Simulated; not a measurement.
SiO2: a scan of SCF settings

System: SiO2, a measured crystal structure (space group I-42d); the cell holds 6 atoms. Source: COD entry 9006285; it may be a high-temperature, high-pressure or metastable form.

```yaml
crystal:
  lattice:
    - [-2.37405, 2.37405, 3.74400]
    - [2.37405, -2.37405, 3.74400]
    - [2.37405, 2.37405, -3.74400]
  atoms:
    - { symbol: Si, position: [0.00000, 0.00000, 0.00000] }
    - { symbol: Si, position: [0.75000, 0.25000, 0.50000] }
    - { symbol: O, position: [0.99838, 0.62500, 0.87338] }
    - { symbol: O, position: [0.37500, 0.24838, 0.37338] }
    - { symbol: O, position: [0.75162, 0.12500, 0.12662] }
    - { symbol: O, position: [0.87500, 0.00162, 0.62662] }
```

Numbers behind element symbols give the atom's place in this list.

All numbers below come from DFT, PBE, PAW, plane waves, scalar-relativistic.

```yaml
Plane-wave_cutoff: 420 eV
k-point_mesh: 5×5×6 (Γ-centred)
Occupations: Fermi–Dirac smearing, 0.02 eV
Valence_electrons: 32
Spin: off
```

The starting density is a sum of atomic densities corrected by a trained network, so it is already close to self-consistency.

Gaps of semilocal functionals run low against measured ones.

The mesh has less symmetry than the lattice, which lowers the symmetry of the run.

The run was started with:
```sh
dft run input.yaml --threads 2 --pin off --max-ram 5120MiB --backend cpu --events-out ev --progress --plain --runs-dir out
```

Machine: 2 threads of Intel(R) Xeon(R) 6975P-C (Granite Rapids), with other jobs on the host.

Each row changes the named settings. The search for lower states is off throughout, and rows that name a mixer don't switch to direct minimisation unless they say so. “A, then B” is a new run with the settings A changed by B. Counts include iterations that the program adds to test a close or to solve more bands, and some failed runs stop two short of their limit.

| settings | iteration limit | outcome | wall time (s) | result against the default run |
| --- | --- | --- | --- | --- |
| default SCF settings | default | converged in 6 iterations | 3 | reference |
| Gaussian smearing, width 0.3 eV | 70 | converged in 6 iterations | 2 | free energy unchanged, zero-width estimate unchanged |
| Fermi–Dirac width 0.001 eV, no switch to direct minimisation | 70 | converged in 6 iterations | 2.1 | free energy unchanged, zero-width estimate unchanged |
| Anderson, β 1.0, history 2, no preconditioner | 70 | converged in 5 iterations | 2 | the same free energy |
| linear mixing, β 0.9, no preconditioner | 70 | cut off at the time limit after 69 iterations | 160 | diverges |
| MSR1 mixing, preconditioner Kerker | 70 | converged in 6 iterations | 2.3 | the same free energy |
| Broyden, β 0.3, preconditioner Kerker scaled by the density of states | 70 | converged in 6 iterations | 2.3 | the same free energy |
| direct minimisation | 150 | converged in 5 iterations | 6.9 | the same free energy |
| cold smearing, width 0.05 eV | 70 | converged in 6 iterations | 2.3 | free energy unchanged, zero-width estimate unchanged |
| 2 bands beyond the filled ones | 70 | converged in 6 iterations | 2.3 | the same free energy |
| Broyden, β 2.0, history 8 | 70 | input refused | 0.03 | invalid value for `scf.mixing.beta`: must be finite and in (0, 1]; got 2 |
| Broyden, β 2.0, history 8, then β lowered to 0.5 | 70 | converged in 6 iterations | 2.8 | the same free energy |

With the default settings (MSR1 mixing, preconditioner none) the run converges, with a gap of 6.04 eV on the k-mesh. At the default threshold and band count the same state takes 5 iterations at best (“Anderson, β 1.0, history 2, no preconditioner”) and 6 at worst (“Broyden, β 2.0, history 8, then β lowered to 0.5”). 2 of 12 runs gave no result.
